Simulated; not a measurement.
# Co vacancy in GdCoSi

Computed with a plane-wave PAW code (scalar-relativistic, PAW set soft_2): PBEsol, collinear spin, 420 eV cutoff, k-mesh 3×3×3.

The relaxed host crystal (no gap at this level of theory):

```
Co Gd Si
1.0
     3.90070    0.00000    0.00000
     0.00000    3.90070    0.00000
     0.00000    0.00000    6.72845
Co Gd Si
2 2 2
Direct
  0.00000 0.00000 0.00000
  0.50000 0.50000 0.00000
  0.00000 0.50000 0.32263
  0.50000 0.00000 0.67737
  0.00000 0.50000 0.81651
  0.50000 0.00000 0.18349
```

Supercell of 24 atoms, rows of the matrix [[-2,0,0],[0,2,0],[1,-1,-1]] times the cell vectors; Co vacancy at (0.000, 0.000, 0.000) in fractions of the cell above. Atoms are relaxed at the host's cell, from a start shaken by 0.03 Å near the defect. The cell loses 1 of its 8 Co, so this is a heavily defective crystal.

Task: How does the lattice relax around the defect?

Result: Distances from the empty Co site (Å), by shell of the perfect crystal:

| shell | perfect crystal | relaxed, charge 0 |
| --- | --- | --- |
| 4 Si | 2.31 | 2.14 (2.13 to 2.15) |
| 4 Co | 2.76 | 2.84 (2.83 to 2.85) |
| 4 Gd | 2.92 | 2.89 |

```
charge  moment of the cell (μB)  gap of the cell on the mesh (eV)
     0                    57.98                              0.00
```

At charge 0 the unpaired electrons sit on atoms with moments (μB): 8 Gd of 7.01.

Formation energy of the neutral defect: 1.80 eV, taking atoms from and to the elements' standard states (no corrections for gases), so it belongs to those chemical potentials alone.

Relaxed cell at charge 0:

```
GdCoSi V_Co charge 0
1.0
    -7.8014    0.0000    0.0000
     0.0000    7.8014    0.0000
     3.9007   -3.9007   -6.7285
Co Gd Si
7 8 8
Direct
  0.9998 0.9996 0.9976
  0.5021 0.5020 0.0025
  0.5010 0.0007 0.0000
  0.2583 0.2435 0.0000
  0.2583 0.7581 0.0000
  0.7437 0.2435 0.0000
  0.7437 0.7581 0.0000
  0.8407 0.0931 0.6795
  0.8407 0.5879 0.6795
  0.3410 0.0975 0.6802
  0.3410 0.5842 0.6800
  0.9175 0.1608 0.3200
  0.9138 0.6610 0.3205
  0.4044 0.1607 0.3199
  0.4086 0.6611 0.3206
  0.0791 0.8175 0.1563
  0.0792 0.3404 0.1564
  0.5966 0.8497 0.1913
  0.5966 0.3431 0.1913
  0.1586 0.9051 0.8087
  0.1613 0.4227 0.8438
  0.6521 0.9052 0.8088
  0.6842 0.4226 0.8437
```

Caveats: Gd without a U keeps its half-filled shell, but its 4f levels lie too near the Fermi level; open f or d shells may hold a state above the lowest; small supercell, so energies and levels can be off by tenths of an eV; one random start near the defect, so other minima are possible.

Wall times, where recorded: PBEsol single point (24 atoms), 14 s; PBEsol cell relaxation (6 atoms), 59 s; PBEsol relaxation (23 atoms), 3 min. They ran on 8 threads of Intel Xeon 6975P-C (Granite Rapids). Launch command: `dft run input.yaml --threads 8 --pin off --max-ram 14336MiB --backend cpu --events-out ev --progress --plain --runs-dir out`. This isn't a like-for-like benchmark. The machines were shared, so the times are rough. The program was a development build.
